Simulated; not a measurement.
A plane-wave DFT run (scalar-relativistic PAW potentials unless the input names others): input and command.

```yaml
crystal:
  lattice:
    - [2.9164117219, 0.0, 0.0]
    - [-1.4582058609, 2.525686639, 0.0]
    - [0.0, 0.0, 3.3159424205]
  atoms:
    - { symbol: W, position: [0.6666666667, 0.3333333333, 0.5] }
    - { symbol: "N", position: [1.0, 0.0, 0.81824904] }
    - { symbol: "N", position: [1.0, 0.0, 0.18175096] }
basis:
  ecutwfc: 420
kpoints:
  mp_grid: { grid: [12, 12, 8] }
hamiltonian:
  xc: pbe
scf:
  occupations: { method: methfessel_paxton, width: 0.1 }
output:
  forces: true
  eigenvalues: true
  stress: true
```

```bash
dft run input.yaml --threads 1 --pin off --max-ram 2560MiB --backend cpu --events-out ev --progress --plain --runs-dir out
```

Abridged log:
```
Basis set: ecut = 420 eV, 467 PW (Γ), exchange–correlation on 40×40×48 points (8 copies of the dense FFT grid, shifted against one another)
Bands: 16, of which v1, the nominal top of the filled ones, is band 12 counted from 1 (11 counted from 0)
Symmetry: 12 space group operations
k-points: 95 of 1152 (time reversal used)
SCF iter   1: F=—  HF=-11150.720264 eV  |F-HF|=—  |Δ(HF+E_count)|=         —  Δρ=1.69e-2  dr2=3.82e-2  ethr=1.77e-3  ⟨swp⟩=5.6  Hψ=8104  notcnv=0
SCF iter   2: F=—  HF=-11150.720295 eV  |F-HF|=—  |Δ(HF+E_count)|=   3.13e-5  S|Δr|=    0.00e0  Δρ=1.04e-2  dr2=1.75e-2  ethr=1.59e-4  ⟨swp⟩=1.0  Hψ=2282  notcnv=0
SCF iter   3: F=—  HF=-11150.718921 eV  |F-HF|=—  |Δ(HF+E_count)|=   1.37e-3  S|Δr|=    0.00e0  Δρ=1.13e-3  dr2=2.17e-4  ethr=7.30e-5  ⟨swp⟩=2.5  Hψ=2242  notcnv=0
SCF iter   4: F=—  HF=-11150.718959 eV  |F-HF|=—  |Δ(HF+E_count)|=   3.78e-5  S|Δr|=    0.00e0  Δρ=2.47e-4  dr2=1.56e-5  ethr=9.05e-7  ⟨swp⟩=2.3  Hψ=2376  notcnv=0
SCF iter   5: F=—  HF=-11150.718940 eV  |F-HF|=—  |Δ(HF+E_count)|=   1.92e-5  S|Δr|=    0.00e0  Δρ=8.17e-5  dr2=1.73e-6  ethr=6.49e-8  ⟨swp⟩=2.1  Hψ=2297  notcnv=0
SCF iter   6: F=-11150.718939 eV  HF=-11150.718939 eV  |F-HF|=1.04e-8  |Δ(HF+E_count)|=   5.88e-7  S|Δr|=    0.00e0  Δρ=1.14e-5  dr2=9.66e-9  ethr=4.17e-10  ⟨swp⟩=4.7  Hψ=7598  notcnv=0
SCF 1 converged in 6 iterations: F = -11150.718939 eV  dr2 = 9.66e-9
SCF converged after 6 iterations
Stability not checked: this state was not tested for a lower state beside it, because cold or Methfessel-Paxton smearing, or corrected tetrahedra, fill the levels in a way that the test cannot read (fill_not_monotonic; see scf.lower_state_search)
Free energy (F): -11150.718939 eV
Harris-Foulkes:  -11150.718939 eV  (|F-HF|=1.04e-8)
Internal energy: -11150.718829 eV  (E = F + TS)
E sigma→0 (E₀):  -11150.718912 eV
Entropy (-TS):   -0.000110 eV (-0.037 meV/atom)
Fermi energy:    22.065190 eV
--- Forces (eV/Å), atoms counted from 1 ---
  atom   1  W      0.00000000     0.00000000     0.00000000
  atom   2  N      0.00000000     0.00000000    -7.05518829
  atom   3  N      0.00000000     0.00000000     7.05518829
--- Stress (GPa, compression-positive) ---
       55.064490       0.000000       0.000000
        0.000000      55.064490       0.000000
        0.000000       0.000000     240.650961
  P = ⅓ Tr σ = 116.9266 GPa (1169.266 kbar)
```

Apart from outputs and empty bands, the input differs from a reference run on usual settings in scf.occupations.method: "gaussian" → "methfessel_paxton"; scf.occupations.width: 0.05 → 0.1. The reference, at the same geometry (not necessarily relaxed), gave pressure 116.93 GPa, largest force 7.052 eV/Å, no gap on the mesh. This run converged in 6 SCF iterations (reference: 6) with an energy at zero smearing 0.01 meV/atom above the reference's, pressure 116.93 GPa, largest force 7.055 eV/Å, no gap on the mesh.

It took 1.6 s on 1 thread of Intel(R) Xeon(R) 6975P-C (Granite Rapids), with other jobs on the host, peak memory 0.39 GiB.